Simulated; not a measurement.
**AlGaP2: from supercell energies to defect levels (P on the Ga site)**

The calculation used an electronic-structure code, DFT PBE, scalar-relativistic, plane waves, PAW. (420 eV cutoff, 2×2×2 k-mesh, shifted by half a step, Gaussian smearing of 0.01 eV, collinear spin in charge +1 alone)

Host crystal, relaxed:

```
Al Ga P
1.0
     3.89608    0.00000    0.00000
     0.00000    3.89608    0.00000
     0.00000    0.00000    5.50200
Al Ga P
1 1 2
Direct
  0.50000 0.50000 0.50000
  0.00000 0.00000 0.00000
  0.00000 0.50000 0.25116
  0.50000 0.00000 0.74884
```

The P on the Ga site was set at (0.000, 0.000, 0.000) of the host cell, in a supercell of 32 sites (668 Å³), relaxed at fixed cell in each charge q, from a start with the atoms near it displaced at random. The host's Kohn–Sham gap is 1.63 eV and its static dielectric constant 11.6 (mean). For each charge: the supercell's free energy over the neutral one with q electrons exchanged at the valence band top, F(q) − F(0) + qE_v; the image-charge term; and the term that aligns the potential far from the defect with the host's.

```csv
q,F(q) − F(0) + qE_v (eV),image charge (eV),alignment (eV)
+2,-2.170,0.821,-0.116
+1,-1.087,0.205,-0.033
0,0.000,0.000,0.000
```

Question: Add the terms and find the levels between neighbouring charges, ε(q/q′) = [A(q′) − A(q)]/(q − q′), with and without the two corrections.

Answer: A(q): -1.465 eV for +2, -0.915 eV for +1, 0.000 eV for 0.
```csv
level,corrected (eV over E_v),uncorrected (eV)
(+2/+1),0.55,1.08
(+1/0),0.92,1.09
```

As a check, a point charge in a simple cubic cell of this volume has q²αe²/(2εL) = 0.202 q² eV (e² = 14.40 eV Å, α = 2.837, L = 8.74 Å); the shape of the real cell can change it somewhat. The term grows as q², so it pushes donor levels down and acceptor levels up. The program doubts the alignment for q = +2, +1, so levels beside it are uncertain by about that term.

Question: Which of these charges is lowest with the Fermi level at the valence band top, at mid-gap and at the conduction band bottom?

Answer: The line A(q) + qE_F that lies lowest gives the charge: +2 at E_F = 0.00 eV, +1 at E_F = 0.82 eV, 0 at E_F = 1.63 eV. In charge +1 the cell has partly filled levels, from a carrier spread over the host's bands, a defect level that the small cell broadens into a band, or a degenerate defect level, so the levels beside it are doubtful. Charges beyond those computed could lie lower near the band edges.

Question: The neutral defect forms at 2.61 eV with atoms taken from and returned to the elements. What are the formation energies at those three Fermi levels, and what share of sites would hold the defect at 1200 K with E_F at mid-gap, if the host still stood at that temperature?

Answer: E_f = E_f(0) + A(q) + qE_F = 1.15, 2.51, 2.61 eV. In the dilute limit the share is exp(−E_f/k_BT) = exp(−2.513/0.1034) = 2.8×10⁻¹¹, leaving out degeneracy and vibrational entropy. Both elements stand at their elemental potentials, a limit that the host or competing compounds often put out of reach. The small cell and the narrow Kohn–Sham gap leave errors of tenths of an eV or more, which change the share by orders of magnitude.

Cost: 7 of the runs behind this took 1.9 to 48 s of wall time each (median 18 s), on 1 to 4 threads of AMD EPYC 9R45 (Zen 5) or Arm Neoverse V2 (where recorded). Among them: PBE single point, 7.1 s on 4 threads; PBE relaxation (3 runs), 18 to 48 s each on 4 threads. Launch command of the longest: `dft run input.yaml --threads 4 --pin off --max-ram 10240MiB --backend cpu --events-out ev --progress --plain --runs-dir out`. Each time covers all that its run computed. Some machines were shared, and the program was a development build.
